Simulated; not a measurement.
## BaTiO$_{3}$ as a strained film

These are results of DFT PBEsol, scalar-relativistic, plane waves, PAW, not measurements. Settings: 420 eV cutoff, 8×8×8 k-mesh, Gaussian smearing of 0.02 eV, no spin polarisation.

Starting point, cell and atoms relaxed:

```xyz
5
Lattice="3.9699 0.0000 0.0000 0.0000 3.9699 0.0000 0.0000 0.0000 3.9699" Properties=species:S:1:pos:R:3 pbc="T T T"
Ba    1.9849    1.9849    1.9849
Ti    0.0000    0.0000    0.0000
O     1.9849    0.0000    0.0000
O     0.0000    1.9849    0.0000
O     0.0000    0.0000    1.9849
```

The a-b plane is strained alike in both directions, as on a substrate, while c and the atoms relax within the symmetry that the strain leaves. Stress is positive in compression; energies are free energies at the smearing used, per atom.

```tsv
strain (%)	c (Å)	σ in plane (GPa)	ΔE (meV/atom)
-3.0	4.0600	12.53	27.53
-2.0	4.0283	7.88	11.77
-1.0	3.9981	3.73	2.80
+0.0	3.9699	-0.01	0.00
+1.0	3.9432	-3.35	2.62
+2.0	3.9181	-6.36	10.28
+3.0	3.8947	-9.06	22.45
```

Q: Get the biaxial modulus twice, from the stresses and from the energies of the innermost pair.

A: From stress: M = −Δσ/Δε = (3.73 − (-3.35)) / 0.020 = 354 GPa. Two in-plane directions each store σε/2, so the energy density is Mε²: M = (mean ΔE)/(V ε²) = 2.71 meV / (12.513 Å³ × 0.010²) × 0.16022 GPa Å³/meV = 347 GPa. The two agree.

Q: How well does Mε², with M from the stresses, predict the outermost points?

A: 24.9 meV predicted against 27.5 computed at -3.0 %; 24.9 meV predicted against 22.4 computed at +3.0 %. Compression costs more than stretching, the usual sign of bonds that stiffen as they shorten.

Q: How does c respond, and up to what thickness can a film with 1 % or 2 % misfit stay coherent on a thick substrate?

A: c answers with ε_c = −0.69 ε. In an isotropic solid that ratio is 2ν/(1 − ν), so ν = r/(2 + r) = 0.26. A film of thickness h stores Mε²h per area, 35.4 mJ/m² per nm at 1 %. The Matthews–Blakeslee balance for pure edge misfit dislocations, h = b/(8πf(1 + ν)) × (ln(h/b) + 1), with b taken as the in-plane vector a = 3.97 Å, solved by iteration, gives 4.2 nm at f = 1 % and 1.4 nm at 2 %. This is an isotropic estimate in which the moduli cancel; the real Burgers vector, glide system, anisotropy and slow kinetics can shift it by a factor of a few, mostly upward.

Symmetry holds off the tilts and polar distortions that many cubic perovskites undergo.

Timing: 14 of the runs behind this (inputs of 5 atoms) needed 3 to 22 s of wall time each (median 7.9 s), on one thread of Intel Xeon 6975P-C (Granite Rapids) or Intel Xeon Platinum 8488C (Sapphire Rapids). Of these: PBEsol single point, 3 s; PBEsol cell relaxation (6 runs), 14 to 22 s each. Launch command: `dft run input.yaml --threads 1 --pin off --max-ram 2560MiB --backend cpu --events-out ev --progress --plain --runs-dir out`. Each time covers all that its run computed. The hosts were shared, so the times are rough. The program was a development build.
